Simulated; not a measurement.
Debugging a calculation of Na₃Hg

The input below was meant for crystalline Na₃Hg, with PBE, plane waves and PAW.

```yaml
crystal:
  lattice:
    - [2.6879189201, 1.5518707121, 4.4008642451]
    - [-2.6879189201, 1.5518707121, 4.4008642451]
    - [0.0, -3.1037414242, 4.4008642451]
  atoms:
    - { symbol: Na, position: [0.5, 0.5, 0.5] }
    - { symbol: Na, position: [0.25036558, 0.25036558, 0.25036558] }
    - { symbol: Na, position: [0.74963442, 0.74963442, 0.74963442] }
    - { symbol: Hg, position: [0.0, 0.0, 0.0] }
basis:
  ecutwfc: 420
kpoints:
  mp_grid: { grid: [9, 9, 9] }
hamiltonian:
  xc: pbe
scf:
  occupations: { method: gaussian, width: 0.1 }
  max_iter: 2
  convergence: { accept_max_iter: true }
  initial_density: { chi_scale: 0, normalization: atom }
output:
  forces: true
  stress: true
  eigenvalues: true
```

Output, shortened (HF is the Harris–Foulkes energy, dr2 the density residual in eV):

```text
Warning: output.stress: scf.convergence.accept_max_iter lets an SCF close with its threshold on dr2 unmet. What such a close leaves in the stress no threshold then bounds, and a free energy that looks settled does not show it. To mend it, remove scf.convergence.accept_max_iter
Pseudopotential: Na, paw, valence charge 9, recommended cutoff 420 eV (normal)
Pseudopotential: Hg, paw, valence charge 20, recommended cutoff 420 eV (normal)
Crystal: 4 atoms, lattice volume = 110.144 Å³
Basis set: ecut = 420 eV, 2109 PW (Γ), exchange–correlation on 72×72×72 points (8 copies of the dense FFT grid, shifted against one another)
Bands: 29, of which v1, the nominal top of the filled ones, is band 24 counted from 1 (23 counted from 0)
Symmetry: 12 space group operations
Space group: R-3m (ITA 166), of the structure as read, at distance tolerance 4.8e-5 Å
k-points: 85 of 729
Initial density: superposition of atomic densities
SCF iter   1: HF=-18273.391519 eV  Δρ=1.70e-2  dr2=4.50e-1
SCF iter   2: F=-18273.271218 eV  HF=-18273.285033 eV  Δρ=5.81e-3  dr2=4.78e-2
stopped at the declared iteration budget: scf.max_iter = 2 spent with dr2 = 4.8e-2 eV against the standard gate 1.0e-7 eV (scf.convergence.accept_max_iter; the run is reported unconverged — every observable carries the unconverged density's error)
SCF 1 stopped at its iteration budget after 2 iterations (unconverged): F = -18273.271218 eV  dr2 = 4.78e-2
SCF stopped at the declared iteration budget after 2 iterations (unconverged)
Free energy (F): -18273.271218 eV
E sigma→0 (E₀):  -18273.267234 eV
Entropy (-TS):   -0.007969 eV (-1.992 meV/atom)
Fermi energy:    5.534518 eV
--- Forces (eV/Å), atoms counted from 1 ---
  atom   1  Na     0.00000000     0.00000000     0.00000000
  atom   2  Na     0.00000000    -0.00000000    -0.00606331
  atom   3  Na     0.00000000     0.00000000     0.00606331
  atom   4  Hg     0.00000000     0.00000000     0.00000000
--- Stress (GPa, compression-positive) ---
        0.727362       0.000000       0.000000
        0.000000       0.727362       0.000000
        0.000000       0.000000       0.678181
  P = ⅓ Tr σ = 0.7110 GPa (7.110 kbar)
```

Task: Name the fault and the cure.

Result: The fault is an unconverged density accepted at the iteration limit. The numbers come from a density that isn't self-consistent. The cure is a higher limit and no acceptance.

Mended input, as a difference (which also takes the starting density of the reference run):

```diff
 scf:
-  max_iter: 2
-  convergence: { accept_max_iter: true }
-  initial_density: { chi_scale: 0, normalization: atom }
```

The mended run converges, with a pressure of 0.76 GPa, a largest force of 0.006 eV/Å, no gap.

Run times: of two timed runs behind this (inputs of 4 atoms; 1 unconverged or failed), the shorter lasted 7.2 s of wall time and the longer 8.9 s, on 2 threads (processor not recorded). The program was a development build.
